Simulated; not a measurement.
## LiAg: input, output and frames of a trajectory

These are results of DFT PBEsol, scalar-relativistic, plane waves, PAW, not measurements. The runs took a 420 eV cutoff, a shifted (0.5, 0.5, 0.5 steps) 2×2×2 mesh and Fermi–Dirac smearing (0.05 eV). The mesh is coarse. No spin polarisation.

16 atoms, starting at 1.01 times the perfect crystal's volume (space group Pm-3m, the cell as given, not relaxed at this level); constant energy, velocities drawn at 450 K, fixed cell; 48 steps of 1.5 fs. The run is short and not equilibrated.

The calculation finished and met its thresholds.

The run took 2.9 min on 4 threads of Arm Neoverse N1, with other jobs on the host, peak memory 0.88 GiB.

Command:
```bash
dft run input.yaml --threads 4 --pin off --max-ram 5120MiB --backend cpu --events-out ev --progress --plain --runs-dir out
```

Input:
```yaml
crystal:
  lattice:
    - [0.0, 0.0, -6.3570499885]
    - [0.0, -6.3570499885, 0.0]
    - [-6.3570499885, 0.0, 0.0]
  atoms:
    - { symbol: Li, position: [0.5, 0.5, 0.5] }
    - { symbol: Li, position: [0.0, 0.5, 0.5] }
    - { symbol: Li, position: [0.5, 0.0, 0.5] }
    - { symbol: Li, position: [0.0, 0.0, 0.5] }
    - { symbol: Li, position: [0.5, 0.5, 0.0] }
    - { symbol: Li, position: [0.0, 0.5, 0.0] }
    - { symbol: Li, position: [0.5, 0.0, 0.0] }
    - { symbol: Li, position: [0.0, 0.0, 0.0] }
    - { symbol: Ag, position: [0.25, 0.25, 0.25] }
    - { symbol: Ag, position: [0.75, 0.25, 0.25] }
    - { symbol: Ag, position: [0.25, 0.75, 0.25] }
    - { symbol: Ag, position: [0.75, 0.75, 0.25] }
    - { symbol: Ag, position: [0.25, 0.25, 0.75] }
    - { symbol: Ag, position: [0.75, 0.25, 0.75] }
    - { symbol: Ag, position: [0.25, 0.75, 0.75] }
    - { symbol: Ag, position: [0.75, 0.75, 0.75] }
basis:
  ecutwfc: 420
kpoints:
  mp_grid: { grid: [2, 2, 2], shift: [0.5, 0.5, 0.5] }
hamiltonian:
  xc: pbesol
scf:
  occupations: { method: fermi_dirac, width: 0.05 }
  lower_state_search: "off"
  convergence: { dr2_threshold: 1.0e-07 }
output:
  forces: true
  stress: true
md:
  timestep: 1.5
  n_steps: 48
  ensemble: nve
  temperature: 450.0
  initial_velocities: maxwell_boltzmann
  seed: 16823
```

Output (its end):
```
...
SCF converged after 6 iterations
Free energy (F): -61804.527408 eV
Harris-Foulkes:  -61804.527408 eV  (|F-HF|=2.21e-9)
Internal energy: -61804.516906 eV  (E = F + TS)
E sigma→0 (E₀):  -61804.522157 eV
Entropy (-TS):   -0.010502 eV (-0.656 meV/atom)
Fermi energy:    10.564206 eV
--- Per-component energies (eV) ---
  E_band       = -3510.955705
  E_kinetic    = 4397.369121
  E_local      = -24362.882509  (includes V_loc(G=0)·N_el)
  E_nonlocal   = 388.789681
  E_hartree    = 10716.849778
  E_xc         = -1553.703244
  E_vxc        = -1984.002811  (∫ρ·V_xc dr)
  E_paw        = -30831.728718  (= ΣΔE_a)
  E_vpaw       = -3383.929644  (= ΣTr[D̂ρ^β])
  E_aug_tail   = 0.002458  (compensation charges beyond the density's cutoff)
  E_ewald      = -20561.795385
  E_core_change = 2.581912  (= ΣΔE_core)
  E_smearing   = -0.010502  (= −TS)
  E_closure    = -0.000000  (closes the sum)
  Σ components = -61804.527408   (vs F -61804.527408, Δ=0.00e0)
--- Forces (eV/Å), atoms counted from 1 ---
  atom   1  Li    -0.13125610    -0.13988078    -0.32351857
  atom   2  Li     0.06537797    -0.05967746    -0.11189758
  atom   3  Li    -0.02282364    -0.21277331    -0.15263694
  atom   4  Li     0.16181055    -0.26650587     0.02079077
  atom   5  Li     0.09493599     0.18147685     0.11324139
  atom   6  Li     0.20382996     0.39808357    -0.65796347
  atom   7  Li    -0.17903795     0.23624722    -0.05665108
  atom   8  Li    -0.04986458    -0.14362633     0.00676016
  atom   9  Ag     0.33468057     0.35331247     0.04953187
  atom  10  Ag    -0.55386177    -0.13838353     0.15845621
  atom  11  Ag    -0.09263198    -0.36577140     0.28556249
  atom  12  Ag    -0.65987558    -0.54707569     0.04018496
  atom  13  Ag    -0.02977150     0.26624635     0.52841161
  atom  14  Ag     0.47814478     0.27110094    -0.28978712
  atom  15  Ag     0.55220866     0.71445711    -0.09046101
  atom  16  Ag    -0.17185509    -0.54718299     0.48007054
  max |Σ_I F_I| component: 9.42e-5 eV/Å
--- Stress (GPa, compression-positive) ---
       -2.139527       0.345609      -0.130264
        0.345609      -2.351674      -0.124015
       -0.130264      -0.124015      -2.088380
  P = ⅓ Tr σ = -2.1932 GPa (-21.932 kbar)
--- MD trajectory: 48 steps, t = 0.0 → 72.0 fs ---
  final state: T = 114.5 K   F+E_penalty+E_count = -61804.52740752 eV   E_kin = 0.222047 eV
  conserved energy: peak-to-peak 6.297e-4 eV (3.936e-5 eV/atom) over 72.0 fs
```

Frames along the run (Å, eV/Å; dE is the potential energy from the first frame):

```xyz
16
Lattice="0.000 0.000 -6.357 0.000 -6.357 0.000 -6.357 0.000 0.000" Properties=species:S:1:pos:R:3:forces:R:3 pbc="T T T" time_fs=0.00 dE_eV=0.0000 T_K=450
Li   -3.179   -3.179   -3.179    0.000    0.000    0.000
Li   -3.179   -3.179    0.000    0.000    0.000    0.000
Li   -3.179    0.000   -3.179    0.000    0.000    0.000
Li   -3.179    0.000    0.000    0.000    0.000    0.000
Li    0.000   -3.179   -3.179    0.000    0.000    0.000
Li    0.000   -3.179    0.000    0.000    0.000    0.000
Li    0.000    0.000   -3.179    0.000    0.000    0.000
Li    0.000    0.000    0.000    0.000    0.000    0.000
Ag   -1.589   -1.589   -1.589    0.000    0.000    0.000
Ag   -1.589   -1.589   -4.768    0.000    0.000    0.000
Ag   -1.589   -4.768   -1.589    0.000    0.000    0.000
Ag   -1.589   -4.768   -4.768    0.000    0.000    0.000
Ag   -4.768   -1.589   -1.589    0.000    0.000    0.000
Ag   -4.768   -1.589   -4.768    0.000    0.000    0.000
Ag   -4.768   -4.768   -1.589    0.000    0.000    0.000
Ag   -4.768   -4.768   -4.768    0.000    0.000    0.000
16
Lattice="0.000 0.000 -6.357 0.000 -6.357 0.000 -6.357 0.000 0.000" Properties=species:S:1:pos:R:3:forces:R:3 pbc="T T T" time_fs=6.00 dE_eV=0.0439 T_K=427
Li   -3.180   -3.207   -3.219    0.028    0.013    0.084
Li   -3.196   -3.213   -0.056    0.026    0.059    0.130
Li   -3.204   -0.040   -3.227    0.043    0.131    0.084
Li   -3.147   -0.053    0.004   -0.061    0.134    0.008
Li    0.011   -3.147   -3.164   -0.021   -0.086   -0.055
Li    0.017   -3.127   -0.093   -0.055   -0.146    0.227
Li   -0.047    0.040   -3.185    0.083   -0.062    0.014
Li    0.018   -0.036    0.007   -0.017    0.102   -0.005
Ag   -1.596   -1.599   -1.582   -0.038    0.047   -0.104
Ag   -1.577   -1.574   -4.769   -0.009   -0.140   -0.020
Ag   -1.583   -4.754   -1.591   -0.041   -0.088   -0.006
Ag   -1.574   -4.760   -4.761   -0.005    0.040   -0.118
Ag   -4.773   -1.607   -1.599    0.073    0.125   -0.065
Ag   -4.778   -1.596   -4.753    0.003   -0.031   -0.071
Ag   -4.791   -4.784   -1.583    0.088   -0.043   -0.056
Ag   -4.756   -4.749   -4.776   -0.096   -0.054   -0.047
16
Lattice="0.000 0.000 -6.357 0.000 -6.357 0.000 -6.357 0.000 0.000" Properties=species:S:1:pos:R:3:forces:R:3 pbc="T T T" time_fs=10.50 dE_eV=0.1254 T_K=385
Li   -3.181   -3.229   -3.247    0.048    0.030    0.144
Li   -3.208   -3.236   -0.094    0.040    0.097    0.212
Li   -3.221   -0.066   -3.262    0.074    0.216    0.144
Li   -3.125   -0.089    0.008   -0.108    0.224    0.010
Li    0.019   -3.127   -3.155   -0.040   -0.146   -0.092
Li    0.027   -3.093   -0.156   -0.094   -0.250    0.390
Li   -0.079    0.068   -3.190    0.144   -0.112    0.027
Li    0.031   -0.061    0.011   -0.028    0.168   -0.010
Ag   -1.602   -1.606   -1.577   -0.067    0.084   -0.182
Ag   -1.567   -1.563   -4.770   -0.010   -0.236   -0.025
Ag   -1.578   -4.744   -1.592   -0.065   -0.143   -0.004
Ag   -1.562   -4.754   -4.756   -0.019    0.063   -0.202
Ag   -4.776   -1.620   -1.606    0.143    0.228   -0.113
Ag   -4.785   -1.601   -4.742    0.002   -0.056   -0.127
Ag   -4.808   -4.796   -1.578    0.145   -0.068   -0.096
Ag   -4.747   -4.735   -4.783   -0.165   -0.099   -0.076
16
Lattice="0.000 0.000 -6.357 0.000 -6.357 0.000 -6.357 0.000 0.000" Properties=species:S:1:pos:R:3:forces:R:3 pbc="T T T" time_fs=16.50 dE_eV=0.2643 T_K=314
Li   -3.180   -3.256   -3.278    0.070    0.067    0.216
Li   -3.223   -3.264   -0.135    0.055    0.142    0.293
Li   -3.241   -0.091   -3.301    0.109    0.301    0.216
Li   -3.102   -0.126    0.013   -0.167    0.316    0.006
Li    0.027   -3.106   -3.148   -0.067   -0.210   -0.128
Li    0.037   -3.059   -0.223   -0.138   -0.363    0.571
Li   -0.116    0.100   -3.195    0.215   -0.179    0.047
Li    0.046   -0.085    0.017   -0.038    0.228   -0.021
Ag   -1.609   -1.616   -1.571   -0.098    0.133   -0.273
Ag   -1.555   -1.549   -4.771   -0.011   -0.343   -0.020
Ag   -1.573   -4.731   -1.594   -0.088   -0.204    0.004
Ag   -1.547   -4.746   -4.749   -0.046    0.084   -0.302
Ag   -4.781   -1.637   -1.617    0.239    0.358   -0.164
Ag   -4.796   -1.608   -4.728    0.003   -0.083   -0.200
Ag   -4.830   -4.812   -1.572    0.211   -0.083   -0.142
Ag   -4.736   -4.717   -4.791   -0.249   -0.164   -0.103
16
Lattice="0.000 0.000 -6.357 0.000 -6.357 0.000 -6.357 0.000 0.000" Properties=species:S:1:pos:R:3:forces:R:3 pbc="T T T" time_fs=22.50 dE_eV=0.3854 T_K=252
Li   -3.175   -3.279   -3.298    0.081    0.115    0.269
Li   -3.235   -3.284   -0.161    0.064    0.178    0.336
Li   -3.256   -0.101   -3.329    0.133    0.338    0.271
Li   -3.086   -0.148    0.018   -0.211    0.366   -0.007
Li    0.032   -3.095   -3.146   -0.090   -0.245   -0.138
Li    0.041   -3.043   -0.261   -0.159   -0.416    0.679
Li   -0.143    0.123   -3.198    0.267   -0.239    0.065
Li    0.060   -0.099    0.022   -0.048    0.246   -0.032
Ag   -1.617   -1.625   -1.566   -0.110    0.172   -0.335
Ag   -1.542   -1.536   -4.773   -0.022   -0.418   -0.008
Ag   -1.567   -4.719   -1.596   -0.107   -0.255    0.016
Ag   -1.532   -4.738   -4.744   -0.077    0.093   -0.383
Ag   -4.784   -1.653   -1.627    0.308    0.455   -0.185
Ag   -4.806   -1.616   -4.714    0.018   -0.093   -0.259
Ag   -4.852   -4.829   -1.567    0.273   -0.072   -0.176
Ag   -4.726   -4.699   -4.800   -0.319   -0.226   -0.113
16
Lattice="0.000 0.000 -6.357 0.000 -6.357 0.000 -6.357 0.000 0.000" Properties=species:S:1:pos:R:3:forces:R:3 pbc="T T T" time_fs=27.00 dE_eV=0.4364 T_K=225
Li   -3.169   -3.293   -3.305    0.079    0.153    0.290
Li   -3.242   -3.293   -0.170    0.068    0.200    0.341
Li   -3.263   -0.098   -3.341    0.141    0.330    0.296
Li   -3.081   -0.153    0.022   -0.226    0.370   -0.020
Li    0.033   -3.095   -3.150   -0.099   -0.247   -0.124
Li    0.038   -3.045   -0.268   -0.154   -0.400    0.695
Li   -0.154    0.132   -3.197    0.287   -0.273    0.074
Li    0.069   -0.101    0.025   -0.054    0.230   -0.037
Ag   -1.623   -1.631   -1.563   -0.102    0.192   -0.357
Ag   -1.533   -1.528   -4.774   -0.044   -0.450    0.002
Ag   -1.563   -4.710   -1.597   -0.120   -0.288    0.026
Ag   -1.521   -4.732   -4.741   -0.102    0.088   -0.426
Ag   -4.786   -1.664   -1.636    0.324    0.492   -0.172
Ag   -4.813   -1.621   -4.704    0.042   -0.086   -0.290
Ag   -4.868   -4.841   -1.563    0.321   -0.044   -0.194
Ag   -4.718   -4.686   -4.807   -0.360   -0.269   -0.105
16
Lattice="0.000 0.000 -6.357 0.000 -6.357 0.000 -6.357 0.000 0.000" Properties=species:S:1:pos:R:3:forces:R:3 pbc="T T T" time_fs=33.00 dE_eV=0.4407 T_K=223
Li   -3.157   -3.305   -3.300    0.060    0.198    0.288
Li   -3.248   -3.297   -0.168    0.071    0.220    0.314
Li   -3.265   -0.079   -3.345    0.138    0.275    0.302
Li   -3.084   -0.143    0.026   -0.219    0.332   -0.038
Li    0.030   -3.105   -3.159   -0.095   -0.217   -0.076
Li    0.028   -3.064   -0.247   -0.121   -0.307    0.627
Li   -0.156    0.133   -3.194    0.284   -0.294    0.074
Li    0.079   -0.094    0.027   -0.064    0.173   -0.038
Ag   -1.631   -1.639   -1.560   -0.069    0.207   -0.349
Ag   -1.520   -1.517   -4.775   -0.092   -0.458    0.012
Ag   -1.558   -4.699   -1.599   -0.137   -0.331    0.040
Ag   -1.506   -4.723   -4.738   -0.137    0.061   -0.451
Ag   -4.788   -1.677   -1.647    0.294    0.490   -0.118
Ag   -4.823   -1.629   -4.692    0.093   -0.053   -0.311
Ag   -4.888   -4.858   -1.559    0.389    0.022   -0.206
Ag   -4.710   -4.670   -4.817   -0.393   -0.318   -0.069
16
Lattice="0.000 0.000 -6.357 0.000 -6.357 0.000 -6.357 0.000 0.000" Properties=species:S:1:pos:R:3:forces:R:3 pbc="T T T" time_fs=39.00 dE_eV=0.3959 T_K=246
Li   -3.142   -3.307   -3.282    0.025    0.225    0.248
Li   -3.251   -3.290   -0.149    0.075    0.229    0.254
Li   -3.261   -0.047   -3.334    0.120    0.181    0.281
Li   -3.098   -0.116    0.028   -0.182    0.251   -0.053
Li    0.022   -3.126   -3.173   -0.072   -0.154   -0.008
Li    0.012   -3.098   -0.195   -0.069   -0.157    0.470
Li   -0.144    0.120   -3.187    0.246   -0.283    0.060
Li    0.085   -0.079    0.027   -0.076    0.084   -0.028
Ag   -1.639   -1.646   -1.557   -0.015    0.213   -0.306
Ag   -1.508   -1.508   -4.776   -0.161   -0.432    0.017
Ag   -1.553   -4.690   -1.600   -0.150   -0.368    0.057
Ag   -1.492   -4.714   -4.737   -0.180    0.006   -0.436
Ag   -4.789   -1.689   -1.659    0.222    0.446   -0.034
Ag   -4.833   -1.637   -4.681    0.160   -0.001   -0.312
Ag   -4.907   -4.875   -1.555    0.457    0.120   -0.206
Ag   -4.703   -4.655   -4.827   -0.400   -0.360   -0.004
16
Lattice="0.000 0.000 -6.357 0.000 -6.357 0.000 -6.357 0.000 0.000" Properties=species:S:1:pos:R:3:forces:R:3 pbc="T T T" time_fs=45.00 dE_eV=0.3491 T_K=270
Li   -3.126   -3.298   -3.251   -0.019    0.227    0.170
Li   -3.250   -3.271   -0.118    0.081    0.225    0.174
Li   -3.251   -0.005   -3.308    0.094    0.068    0.236
Li   -3.121   -0.078    0.027   -0.123    0.140   -0.062
Li    0.011   -3.155   -3.187   -0.034   -0.068    0.063
Li   -0.008   -3.140   -0.119   -0.011    0.011    0.253
Li   -0.120    0.092   -3.177    0.180   -0.239    0.035
Li    0.088   -0.059    0.025   -0.088   -0.017   -0.008
Ag   -1.648   -1.653   -1.556    0.049    0.218   -0.239
Ag   -1.497   -1.501   -4.778   -0.241   -0.384    0.022
Ag   -1.549   -4.681   -1.602   -0.153   -0.397    0.083
Ag   -1.478   -4.705   -4.737   -0.243   -0.080   -0.382
Ag   -4.789   -1.699   -1.672    0.138    0.388    0.064
Ag   -4.842   -1.645   -4.671    0.232    0.061   -0.302
Ag   -4.924   -4.891   -1.552    0.518    0.242   -0.197
Ag   -4.697   -4.641   -4.837   -0.380   -0.398    0.089
16
Lattice="0.000 0.000 -6.357 0.000 -6.357 0.000 -6.357 0.000 0.000" Properties=species:S:1:pos:R:3:forces:R:3 pbc="T T T" time_fs=49.50 dE_eV=0.3387 T_K=275
Li   -3.115   -3.284   -3.223   -0.055    0.210    0.092
Li   -3.247   -3.250   -0.089    0.087    0.210    0.109
Li   -3.241    0.028   -3.281    0.072   -0.015    0.190
Li   -3.143   -0.044    0.025   -0.070    0.049   -0.063
Li    0.001   -3.179   -3.195    0.000    0.002    0.109
Li   -0.023   -3.171   -0.054    0.031    0.132    0.067
Li   -0.096    0.063   -3.168    0.117   -0.186    0.013
Li    0.087   -0.044    0.024   -0.096   -0.088    0.009
Ag   -1.654   -1.657   -1.556    0.099    0.227   -0.182
Ag   -1.489   -1.496   -4.779   -0.304   -0.339    0.029
Ag   -1.547   -4.675   -1.602   -0.147   -0.410    0.109
Ag   -1.469   -4.699   -4.737   -0.308   -0.163   -0.318
Ag   -4.789   -1.706   -1.681    0.082    0.348    0.141
Ag   -4.848   -1.651   -4.664    0.285    0.107   -0.293
Ag   -4.936   -4.903   -1.550    0.553    0.343   -0.184
Ag   -4.693   -4.631   -4.844   -0.350   -0.427    0.171
16
Lattice="0.000 0.000 -6.357 0.000 -6.357 0.000 -6.357 0.000 0.000" Properties=species:S:1:pos:R:3:forces:R:3 pbc="T T T" time_fs=55.50 dE_eV=0.3752 T_K=257
Li   -3.102   -3.256   -3.181   -0.097    0.158   -0.028
Li   -3.238   -3.212   -0.046    0.093    0.172    0.027
Li   -3.223    0.072   -3.238    0.045   -0.109    0.115
Li   -3.174    0.004    0.019    0.003   -0.069   -0.057
Li   -0.012   -3.211   -3.202    0.046    0.088    0.153
Li   -0.042   -3.207    0.036    0.088    0.272   -0.189
Li   -0.059    0.017   -3.156    0.029   -0.093   -0.016
Li    0.081   -0.029    0.023   -0.101   -0.161    0.029
Ag   -1.662   -1.663   -1.556    0.166    0.250   -0.105
Ag   -1.479   -1.490   -4.780   -0.385   -0.278    0.046
Ag   -1.543   -4.669   -1.603   -0.130   -0.417    0.154
Ag   -1.457   -4.690   -4.739   -0.416   -0.292   -0.211
Ag   -4.789   -1.714   -1.692    0.024    0.307    0.244
Ag   -4.856   -1.658   -4.655    0.350    0.162   -0.283
Ag   -4.950   -4.918   -1.548    0.581    0.476   -0.162
Ag   -4.689   -4.619   -4.853   -0.298   -0.468    0.284
16
Lattice="0.000 0.000 -6.357 0.000 -6.357 0.000 -6.357 0.000 0.000" Properties=species:S:1:pos:R:3:forces:R:3 pbc="T T T" time_fs=61.50 dE_eV=0.4633 T_K=211
Li   -3.095   -3.220   -3.140   -0.127    0.071   -0.151
Li   -3.225   -3.166   -0.001    0.094    0.109   -0.040
Li   -3.204    0.110   -3.188    0.020   -0.174    0.025
Li   -3.206    0.047    0.010    0.073   -0.169   -0.039
Li   -0.022   -3.238   -3.201    0.081    0.153    0.168
Li   -0.056   -3.229    0.115    0.144    0.375   -0.423
Li   -0.020   -0.034   -3.145   -0.057    0.020   -0.039
Li    0.070   -0.022    0.023   -0.095   -0.194    0.036
Ag   -1.670   -1.667   -1.556    0.232    0.285   -0.035
Ag   -1.470   -1.486   -4.781   -0.458   -0.219    0.076
Ag   -1.541   -4.664   -1.603   -0.111   -0.409    0.205
Ag   -1.446   -4.683   -4.742   -0.533   -0.420   -0.098
Ag   -4.788   -1.721   -1.703   -0.011    0.281    0.349
Ag   -4.862   -1.665   -4.648    0.405    0.208   -0.280
Ag   -4.963   -4.931   -1.546    0.585    0.591   -0.137
Ag   -4.686   -4.609   -4.861   -0.241   -0.506    0.383
16
Lattice="0.000 0.000 -6.357 0.000 -6.357 0.000 -6.357 0.000 0.000" Properties=species:S:1:pos:R:3:forces:R:3 pbc="T T T" time_fs=66.00 dE_eV=0.5465 T_K=168
Li   -3.093   -3.191   -3.114   -0.138   -0.014   -0.236
Li   -3.212   -3.128    0.032    0.087    0.044   -0.077
Li   -3.188    0.134   -3.150    0.002   -0.202   -0.050
Li   -3.227    0.075    0.003    0.117   -0.224   -0.017
Li   -0.028   -3.254   -3.194    0.096    0.179    0.158
Li   -0.062   -3.234    0.162    0.180    0.415   -0.559
Li    0.007   -0.071   -3.137   -0.115    0.113   -0.050
Li    0.059   -0.023    0.024   -0.081   -0.188    0.030
Ag   -1.675   -1.670   -1.556    0.280    0.315    0.009
Ag   -1.464   -1.483   -4.781   -0.505   -0.181    0.107
Ag   -1.539   -4.661   -1.603   -0.100   -0.395    0.242
Ag   -1.439   -4.678   -4.744   -0.608   -0.497   -0.024
Ag   -4.788   -1.726   -1.710   -0.026    0.270    0.427
Ag   -4.866   -1.670   -4.643    0.440    0.236   -0.283
Ag   -4.971   -4.939   -1.545    0.575    0.657   -0.118
Ag   -4.685   -4.602   -4.867   -0.204   -0.529    0.439
16
Lattice="0.000 0.000 -6.357 0.000 -6.357 0.000 -6.357 0.000 0.000" Properties=species:S:1:pos:R:3:forces:R:3 pbc="T T T" time_fs=72.00 dE_eV=0.6509 T_K=114
Li   -3.097   -3.153   -3.091   -0.131   -0.140   -0.324
Li   -3.191   -3.075    0.072    0.065   -0.060   -0.112
Li   -3.168    0.156   -3.102   -0.023   -0.213   -0.153
Li   -3.250    0.101   -0.009    0.162   -0.267    0.021
Li   -0.031   -3.267   -3.179    0.095    0.181    0.113
Li   -0.063   -3.222    0.200    0.204    0.398   -0.658
Li    0.038   -0.116   -3.130   -0.179    0.236   -0.057
Li    0.041   -0.032    0.027   -0.050   -0.144    0.007
Ag   -1.681   -1.673   -1.557    0.335    0.353    0.050
Ag   -1.458   -1.479   -4.782   -0.554   -0.138    0.158
Ag   -1.536   -4.659   -1.602   -0.093   -0.366    0.286
Ag   -1.432   -4.674   -4.747   -0.660   -0.547    0.040
Ag   -4.787   -1.732   -1.719   -0.030    0.266    0.528
Ag   -4.870   -1.676   -4.637    0.478    0.271   -0.290
Ag   -4.980   -4.949   -1.545    0.552    0.714   -0.090
Ag   -4.683   -4.594   -4.872   -0.172   -0.547    0.480
```